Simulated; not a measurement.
**Defect calculation, host AlGaN2**

All numbers below come from an electronic-structure code, DFT PBE, scalar-relativistic, plane waves, PAW. Settings: 420 eV cutoff, 2×2×2 k-mesh, Gaussian smearing of 0.01 eV, collinear spin.

Host crystal, relaxed:

```yaml
crystal:
  lattice:
    - [3.16827, 0.00000, 0.00000]
    - [0.00000, 3.16827, 0.00000]
    - [0.00000, 0.00000, 4.46314]
  atoms:
    - { symbol: Al, position: [0.50000, 0.50000, 0.50000] }
    - { symbol: Ga, position: [0.00000, 0.00000, 0.00000] }
    - { symbol: N, position: [0.50000, 0.00000, 0.73827] }
    - { symbol: N, position: [0.00000, 0.50000, 0.26173] }
```

Supercell of 32 atoms, rows in host cell vectors: 2 0 -1; -2 0 -1; 0 2 1. Atoms relax at the host's cell, keeping the symmetry that the supercell leaves at the site. The cell is small, so energies carry finite-size errors of tenths of an eV. The host's Kohn–Sham gap is 2.65 eV. Atoms are taken from and returned to the elements' standard states. Charged cells are corrected for image charges with the computed static dielectric tensor (mean 9.6) and aligned with the host's potential at far atoms (alignment terms reach 0.09 eV; the program doubts the alignment in some charges, where it is up to 0.09 eV). No band-filling term is added, and the Fermi level counts from the host's valence band top.

The defect is a foreign atom on a Ga site at (0.000, 0.000, 0.000) of the host cell.

| charge | E_f at the valence band top (eV) | over the neutral state (eV) | moment (μB) | largest move (Å) | atoms near the site |
| --- | --- | --- | --- | --- | --- |
| +1 | -0.39 | -1.89 | 2.00 | 0.08 | 4 N at 1.89 Å |
| 0 | 1.50 | 0.00 | 3.00 | 0.05 | 4 N at 1.96 Å |
| -1 | 4.33 | 2.83 | 4.00 | 0.07 | 4 N at 2.04 Å |

Among the charges computed the stable one is +1 at the valence band top, changing to 0 at 1.89 eV. In charge -1 the extra carrier would gain by moving to a band edge of the host, so it isn't bound in the gap. In charge -1 the cell has partly filled bands: a level of the defect may be part filled, the carrier may sit in the host's bands, or levels may cross between the k points, so transitions that involve it are doubtful.

Task: Which element is it? Judge by the nearest distance in charge 0 and covalent radii.
A. Cs
B. F
C. Sr
D. Cr
E. V

Result: D. The nearest neighbour is N at 1.96 Å, and the summed covalent radii with N are 2.10 Å for Cr, 3.15 Å for Cs, 1.28 Å for F, 2.66 Å for Sr, 2.24 Å for V, so Cr fits best. Bonds can miss such sums by a tenth of an ångström or more.

Timing: 8 of the runs behind this took 1.9 to 79 s of wall time each (median 22 s), on 1 to 4 threads of Intel Xeon Platinum 8375C (Ice Lake), where recorded. Of these: PBE single point, 4.9 s on 4 threads; PBE relaxation (3 runs), 61 to 79 s each on 4 threads. Launch command of the longest: `dft run input.yaml --threads 4 --pin off --max-ram 8192MiB --backend cpu --events-out ev --progress --plain --runs-dir out`. This isn't a like-for-like benchmark. Some machines were shared, so the times are rough. The program was a development build.
